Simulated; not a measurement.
One structure, 4 elements: PbO, PbS, PbSe, TePb

Plane-wave DFT with scalar-relativistic PAW potentials, cutoff 420 eV, Γ-centred meshes chosen by cell and gap, Gaussian smearing with energies taken to zero width. Every cell was relaxed (cell and atoms) in a run of its own, within the symmetry of its start. Functional: PBEsol.

All members share space group Fm-3m and the same sites; only the element on one set of sites changes (O, S, Se, Te). Members needn't be the stable form of their composition. Energies over the elements, where given, are against the elements' standard states in the same functional (H₂, N₂, O₂ and halogens uncorrected, Hg as a solid). The first member:

Space group Fm-3m (No. 225). a = 5.177 Å, b = 5.177 Å, c = 5.177 Å, α = 90.00°, β = 90.00°, γ = 90.00°
```tsv
atom	site	symmetry	x	y	z
Pb	4a	m-3m	0.0000	0.0000	0.0000
O	4b	m-3m	0.0000	0.5000	0.0000
```

| compound | V (Å³/atom) | a (Å) | gap on mesh (eV) | energy over elements (eV/atom) |
| --- | --- | --- | --- | --- |
| PbO | 17.35 | 5.177 | 0.53 | -0.939 |
| PbSe | 28.42 | 6.103 | 0.17 | -0.533 |
| TePb | 33.43 | 6.443 | 0.65 | -0.368 |

Problem. Predict the member with S.

Solution. V (Å³/atom) 25.71, a (Å) 5.903, gap on mesh (eV) 0.19, energy over elements (eV/atom) -0.546. Interpolating linearly in period between O and Se would give 22.88 Å³/atom (11.0 % too small) and a gap of 0.35 eV, with -0.736 eV/atom over the elements. Over the whole series the volume grows at each step down the group; the gap has no steady trend; binding against the elements weakens. Less electronegative, larger anions gain less from charge transfer and lattice energy, in line with the weaker binding.

Spin-orbit coupling is left out, which matters for the bands of heavy elements. For Tl, Pb and Bi spin-orbit coupling shifts energies too.

Timing: 9 timed runs behind this took 1.5 s to 3.1 min of wall time each (median 6.6 s), on 1 to 8 threads of various AMD EPYC, Arm Neoverse and Intel Xeon processors (where recorded). Launch command of the longest: `dft run input.yaml --threads 1 --pin off --max-ram 1228MiB --backend cpu --events-out ev --progress --plain --runs-dir out`. Some hosts were shared, so the times are rough. The program was a development build.
